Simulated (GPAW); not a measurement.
Wanted: an ASE script for a GPAW 26.7.0 run.

| Item | Value |
| --- | --- |
| Task | single point |
| Functional | PBE |
| Potentials or basis | GPAW PAW data sets (gpaw-data 1.2.1) |
| Cutoff | 600 eV |
| Basis | pw |
| k mesh | 8 × 8 × 4 |
| Occupations | gaussian, width 0.019 eV |
| Spin | no spin polarisation |
| Maxiter | 150 |

The system is HfTe2.

```
Hf Te
1.0
     3.99240    0.00000    0.00000
    -1.99620    3.45752    0.00000
     0.00000    0.00000    7.03236
Hf Te
1 2
Direct
  0.00000 0.00000 0.00000
  0.66667 0.33333 0.75270
  0.33333 0.66667 0.24730
```

The cell is a database's computed one.

These files were run (other wordings do the same):

run.py

```python
from ase import Atoms
from ase.dft.bandgap import bandgap
from ase.io import write
from ase.units import Bohr, GPa
from gpaw import GPAW, PW
from gpaw.elf import elf_from_dft_calculation

atoms = Atoms(['Hf', 'Te', 'Te'],
              cell=[[3.9924001523, 0.0, 0.0],
                    [-1.9962000762, 3.457519954, 0.0],
                    [0.0, 0.0, 7.03236271]],
              scaled_positions=[[0.0, 0.0, 0.0],
                                [0.6666666667, 0.3333333333, 0.75269935],
                                [0.3333333333, 0.6666666667, 0.24730065]],
              pbc=True)

calc = GPAW(mode=PW(600),
            xc='PBE',
            kpts={'size': (8, 8, 4), 'gamma': True},
            occupations={'name': 'methfessel-paxton', 'order': 0, 'width': 0.019000000000000003},
            nbands=24,
            convergence={'density': 1e-05, 'energy': 1e-05},
            maxiter=150,
            txt='gpaw.txt')
atoms.calc = calc
energy = atoms.get_potential_energy()
forces = atoms.get_forces()
stress = atoms.get_stress()
calc.write('gs.gpw')
write('result.traj', atoms)
print(f'Energy: {energy:.6f} eV')
print('Forces (eV/A):')
print(forces.round(4))
print('Stress (GPa):', (stress / GPa).round(3))
print('Fermi level:', round(calc.get_fermi_level(), 4), 'eV')
print(f'Gap: {bandgap(calc)[0]:.4f} eV, direct: {bandgap(calc, direct=True)[0]:.4f} eV')

# fields on the real-space grid
write('density.cube', atoms, data=calc.get_pseudo_density() * Bohr**3)
write('potential.cube', atoms, data=calc.get_electrostatic_potential())
write('elf.cube', atoms, data=elf_from_dft_calculation(calc).data)
```

Potentials or basis: GPAW PAW data sets (gpaw-data 1.2.1), pw.

Command:

```console
$ OMP_NUM_THREADS=1 python run.py
```

It gave:

The pressure is 0.5 GPa. The largest force is 0.204 eV/Å and the band gap on the k mesh is none (metal or under the smearing width).

Caveat: this functional lacks dispersion, which binds the layers, so the pressure and a relaxed spacing across them are unreliable.

Wall time 43 s on 1 thread of Arm Neoverse V2, on a shared host, peak memory 0.23 GiB.
